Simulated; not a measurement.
## FeB4: competing structures

All numbers below come from DFT PBE, scalar-relativistic, plane waves, PAW. Settings: cutoff 420 eV, Γ-centred meshes spaced at most about 0.3 Å⁻¹, and about 0.25 Å⁻¹ or finer for metals (2π included), Gaussian smearing. Spin is collinear in cells that carry moments; the others ran without spin or lost their moments.

Energies over the elements count from the elements' standard structures at the same level, with no fitted energy shifts.

Temperature and zero-point effects are left out. The comparison covers the computed candidates alone. A magnetic state wasn't ruled out in cells without spin, among them Pnnm. The magnetic state reached may not be the lowest.

Invented guesses and database cells were relaxed alike, and ends that match in structure, energy and magnetic state were merged. ΔE counts from the first row. Coordination counts B atoms around Fe (those within 1.25 times the shortest such distance or 1.15 times the sum of covalent radii, 1.27 where that leaves under three). The ends were matched against large subsets of the Crystallography Open Database and the Materials Project, so a missing match doesn't prove that a structure is unreported.

```csv
#,reached from,type and space group,atoms,Å³/atom,coordination,ΔE (meV/atom),gap on mesh (eV),moments,in databases
1,a cell as deposited in COD,Pnnm (No. 58),10,7.2,Fe 12,0,0.00,none,COD
2,random cell,P-3m1 (No. 164),5,8.1,Fe 8,457,0.00,"parallel, 1.3 μB",no match
3,random cell,P6/mmm (No. 191),5,9.9,Fe 8,697,0.00,"parallel, 0.3 μB",no match
4,random cell,P-6m2 (No. 187),5,8.1,Fe 6,842,0.00,"parallel, 0.9 μB",no match
```

The lowest: Space group Pnnm (No. 58), orthorhombic, a = 4.518 Å, b = 5.279 Å, c = 3.006 Å. Around Fe lie 8 B at 2.00–2.13 Å and 4 B at 2.25 Å; around B on its first site lie 1 B at 1.70 Å, 3 B at 1.84–1.88 Å, 1 Fe at 2.00 Å and 2 Fe at 2.13 Å; B on its second site has 1 B at 1.70 Å, 4 B at 1.84–1.98 Å, 1 Fe at 2.10 Å and 2 Fe at 2.25 Å. Its energy over the elements is −0.17 eV/atom. It is a structure that the Crystallography Open Database (COD) lists.

```cif
data_structure
_symmetry_space_group_name_H-M 'Pnnm'
_symmetry_Int_Tables_number 58
_cell_length_a 4.5180
_cell_length_b 5.2790
_cell_length_c 3.0056
_cell_angle_alpha 90.000
_cell_angle_beta 90.000
_cell_angle_gamma 90.000
_cell_volume 71.68
loop_
_atom_site_label
_atom_site_type_symbol
_atom_site_symmetry_multiplicity
_atom_site_Wyckoff_symbol
_atom_site_fract_x
_atom_site_fract_y
_atom_site_fract_z
_atom_site_occupancy
Fe1 Fe 2 a 0.00000 0.00000 0.00000 1
B1 B 4 g 0.24907 0.31282 0.00000 1
B2 B 4 g 0.33887 0.12685 0.50000 1
```

The second: Space group P-3m1 (No. 164), trigonal, a = 2.865 Å, c = 5.714 Å. B on its first site has 3 B at 1.79 Å and 3 Fe at 2.12 Å; B on its second site has 1 B at 1.68 Å, 3 B at 1.79 Å and 1 Fe at 2.02 Å; Fe is surrounded by 8 B at 2.02–2.12 Å. Counting B atoms around Fe, the first has Fe 12 and the second has Fe 8. The first holds B–B bonds in all directions (shortest 1.70 Å); the second holds B–B nets (shortest 1.68 Å). Shaken at random and relaxed again, row 1 came back. Cells without such a test can be saddle points. Some types were kept out of the candidates beforehand, so the set may lack a known form.
